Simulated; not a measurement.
BiTeBr:

```
Bi Te Br
1.0
     4.30963    0.00000    0.00000
    -2.15481    3.73224    0.00000
     0.00000    0.00000    6.80777
Bi Te Br
1 1 1
Direct
  0.00000 0.00000 0.00615
  0.33333 0.66667 0.26093
  0.66667 0.33333 0.73292
```

The cell is a database's computed one.

Base run:

| Property | Result |
| --- | --- |
| Program | unnamed code |
| Functional | HSE06 |
| Potentials or basis | built-in PAW |
| Cutoff | 420 eV |
| Density cutoff | 1680 eV |
| k mesh | 6 × 6 × 4 |
| Occupations | fixed |
| Spin | no spin polarisation |

Its results: band gap on the k mesh 1.83 eV, direct; largest force 0.196 eV/Å.

Problem. The run is repeated on the same cell with these changes: functional from HSE06 to PBE0; level from hse06 to pbe0. What comes out?

Solution. Band gap on the k mesh 2.43 eV, direct; largest force 0.203 eV/Å.

Caveats: spin-orbit coupling is left out, which as a rule narrows the gap of such compounds by several tenths of an eV; the PAW data sets come from PBE, with cores solved anew for the run's functional, which leaves a small shift of forces and pressure.

A k mesh can miss the band edges.

Not every run made on this cell is shown here.

Wall time of the runs with 3 atoms in the input: PBE0 band structure, 37 s; HSE06 band structure, 48 s. They ran on one NVIDIA H100 GPU, with 2 threads of AMD EPYC 7R13 (Zen 3). This isn't a like-for-like benchmark. The hosts were shared, so the times are rough. The program was a development build.
